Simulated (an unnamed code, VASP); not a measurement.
Two plane-wave programs on GaP

Contents of INCAR:

```
SYSTEM = GaP
PREC = Accurate
ENCUT = 600
EDIFF = 1E-6
ISMEAR = 0
SIGMA = 0.02
LREAL = .False.
LASPH = .True.
NELM = 100
ALGO = Normal
ISIF = 3
LWAVE = .False.
LCHARG = .False.
GGA = PS
IBRION = 2
NSW = 100
EDIFFG = -0.005
```

KPOINTS

```
regular mesh
0
Gamma
  9 9 4
  0 0 0
```

The input POSCAR:

```
GaP
1.0
    3.8417188846      0.0000000000      0.0000000000
   -1.9208594423      3.3270261483      0.0000000000
    0.0000000000      0.0000000000      6.3329327300
Ga P
2 2
Direct
    0.6666666700      0.3333333300      0.5000544900
    0.3333333300      0.6666666700      0.0000544900
    0.6666666700      0.3333333300      0.8739455100
    0.3333333300      0.6666666700      0.3739455100
```

Input for the unnamed code:

```yaml
crystal:
  lattice:
    - [3.8417188846, 0.0, 0.0]
    - [-1.9208594423, 3.3270261483, 0.0]
    - [0.0, 0.0, 6.33293273]
  atoms:
    - { symbol: Ga, position: [0.66666667, 0.33333333, 0.50005449] }
    - { symbol: Ga, position: [0.33333333, 0.66666667, 5.449e-05] }
    - { symbol: P, position: [0.66666667, 0.33333333, 0.87394551] }
    - { symbol: P, position: [0.33333333, 0.66666667, 0.37394551] }
basis:
  ecutwfc: 420
kpoints:
  mp_grid: { grid: [9, 9, 4] }
hamiltonian:
  xc: pbesol
scf:
  occupations: { method: gaussian, width: 0.02 }
output:
  forces: true
  stress: true
  eigenvalues: true
relax:
  adjacent_minimum: "off"
  f_tol: 0.005
  max_steps: 80
  cell: { stress_tol: 0.05 }
```

Measurements of this composition are mostly on another form, of space group No. 216.

Alike in both runs: task relaxation of cell and atoms; functional PBEsol; k mesh 9 × 9 × 4; occupations gaussian, width 0.02 eV; no spin polarisation.

```csv
,VASP,unnamed code
version,VASP 6.6.1,unnamed code
potentials or method,"VASP PAW PBE potentials, release 64 (Ga_d, P)","scalar-relativistic, plane waves, PAW"
plane-wave cutoff (eV),600,420
valence electrons in the cell,36,36
```

```csv
,VASP,unnamed code,unnamed code less VASP
"gap on the k mesh at the Fermi level, each at its own relaxed structure (eV)",1.29,1.29,-0.004
relaxed volume (Å³/atom),20.08,20.10,+0.014
relaxed cell length with the largest relative difference (Å),6.317,6.318,+0.0018
```

Caveats: the PAW data sets were made with another functional, which shifts forces and pressure a little (VASP); an odd mesh through Γ misses points on the zone boundary, where band edges often lie.

Run times:

|  | unnamed code | VASP |
| --- | --- | --- |
| wall time | 14 s | not given |
| run on | 1 thread | 1 core |
| processor | Intel Xeon 6975P-C (Granite Rapids) | Intel Xeon Platinum 8488C (Sapphire Rapids) |
| launch command | `dft run input.yaml --threads 1 --pin off --max-ram 2048MiB --backend cpu --events-out ev --progress --plain --runs-dir out` | `mpirun -np 1 vasp_std > vasp.out` |

Each run was timed once on a shared host, so it is rough. The unnamed code's time covers its whole relaxation, of 4 steps. The unnamed code was a development build. These times show the scale of the cost.
